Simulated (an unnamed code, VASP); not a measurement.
# One calculation of CsH, two programs

```
Cs H
1.0
     3.81841    0.00000    0.00000
     0.00000    3.81841    0.00000
     0.00000    0.00000    3.81841
Cs H
1 1
Direct
  0.00052 0.01434 0.99912
  0.50105 0.50290 0.50408
```

Alike in both runs: functional r2SCAN; k mesh 3 × 3 × 3; no spin polarisation.

The unnamed code relaxed the structure, and its values are those at the end. VASP's run is a single point on that final structure, the one shown.

```csv
,VASP,unnamed code
version,VASP 6.6.1,unnamed code
potentials or method,"VASP PAW PBE potentials, release 64 (Cs_sv, H)","plane waves, PAW"
plane-wave cutoff (eV),520,500
occupations,"gaussian, width 0.01 eV",fixed
valence electrons in the cell,10,10
```

|  | VASP | unnamed code | unnamed code less VASP |
| --- | --- | --- | --- |
| gap on the k mesh at the Fermi level (eV) | 4.43 | 4.45 | +0.012 |
| rms of the force components (eV/Å) | 0.012 | 0.012 | +0.0001 |

Caveats: the k mesh is coarse (spacing up to 0.55 Å⁻¹), so the values aren't converged; the PAW data sets were made with another functional, which shifts forces and pressure a little (VASP); spin-orbit coupling is left out, which moves the levels of the heavy elements; an odd mesh through Γ misses points on the zone boundary, where band edges often lie. r2SCAN opens gaps a little over a GGA but as a rule still falls short of measured ones.

Time and hardware:

|  | unnamed code | VASP |
| --- | --- | --- |
| wall time | 8.4 s | not given |
| run on | 1 thread | 1 core |
| processor | Arm Neoverse V2 | Intel Xeon 6975P-C (Granite Rapids) |
| launch command | `dft run input.yaml --threads 1 --pin off --max-ram 3072MiB --backend cpu --events-out ev --progress --plain --runs-dir out` | `mpirun -np 1 vasp_std > vasp.out` |

Each run was timed once on a shared host, so it is rough. The unnamed code's time covers its whole relaxation, of 2 steps. The unnamed code was a development build. These times show the scale of the cost.
